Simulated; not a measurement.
**ReB2 on a mismatched substrate**

Level of theory: DFT r2SCAN, scalar-relativistic, plane waves, PAW. (500 eV cutoff, 12×12×6 k-mesh, Gaussian smearing of 0.10 eV, no spin polarisation)

Reference structure (relaxed):

```
CELL_PARAMETERS angstrom
2.90188 0.00000 0.00000
-1.45094 2.51310 0.00000
0.00000 0.00000 7.46424
ATOMIC_POSITIONS crystal
Re 0.33333 0.66667 0.25000
Re 0.66667 0.33333 0.75000
B 0.33333 0.66667 0.54791
B 0.66667 0.33333 0.04791
B 0.33333 0.66667 0.95209
B 0.66667 0.33333 0.45209
```

The a-b plane is strained alike in both directions, as on a substrate, while c and the atoms relax within the symmetry that the strain leaves. Stress is positive in compression; energies are free energies at the smearing used, per atom. In a metal the modulus and the response of c depend on the k mesh and the smearing, and in simple metals such as Al they can be off by tens of per cent.

Spin–orbit coupling is left out, which can shift energies with elements as heavy as these.

```
strain (%) c (Å)  σ in plane (GPa)  ΔE (meV/atom)
      -3.0  7.5205             27.56          44.03
      -2.0  7.5005             17.54          19.06
      -1.0  7.4818              8.37           4.64
      +0.0  7.4642             -0.01           0.00
      +1.0  7.4467             -7.58           4.39
      +2.0  7.4291            -14.36          17.03
      +3.0  7.4119            -20.49          37.20
```

Get the biaxial modulus twice, from the stresses and from the energies of the innermost pair.

From stress: M = −Δσ/Δε = (8.37 − (-7.58)) / 0.020 = 797 GPa. Two in-plane directions each store σε/2, so the energy density is Mε²: M = (mean ΔE)/(V ε²) = 4.52 meV / (9.072 Å³ × 0.010²) × 0.16022 GPa Å³/meV = 797 GPa. The two agree.

How well does Mε², with M from the stresses, predict the outermost points?

40.6 meV predicted against 44.0 computed at -3.0 %; 40.6 meV predicted against 37.2 computed at +3.0 %. Compression costs more than stretching, the usual sign of bonds that stiffen as they shorten.

How does c respond, and up to what thickness can a film with 1 % or 2 % misfit stay coherent on a thick substrate?

c answers with ε_c = −0.24 ε. In an isotropic solid that ratio is 2ν/(1 − ν), so ν = r/(2 + r) = 0.11. A film of thickness h stores Mε²h per area, 79.7 mJ/m² per nm at 1 %. The Matthews–Blakeslee balance for pure edge misfit dislocations, h = b/(8πf(1 + ν)) × (ln(h/b) + 1), with b taken as the in-plane vector a = 2.90 Å, solved by iteration, gives 3.7 nm at f = 1 % and 1.3 nm at 2 %. This is an isotropic estimate in which the moduli cancel; the real Burgers vector, glide system, anisotropy and slow kinetics can shift it by a factor of a few, mostly upward.

Wall times with 6 atoms in the input, where recorded: r2SCAN single point, 11 s; r2SCAN cell relaxation (6 runs), 58 to 69 s each. They ran on one thread of Intel Xeon Platinum 8259CL (Skylake/Cascade Lake). Launch command: `dft run input.yaml --threads 1 --pin off --max-ram 2560MiB --backend cpu --events-out ev --progress --plain --runs-dir out`. Each time covers all that its run computed. The hosts were shared, and the program was a development build.
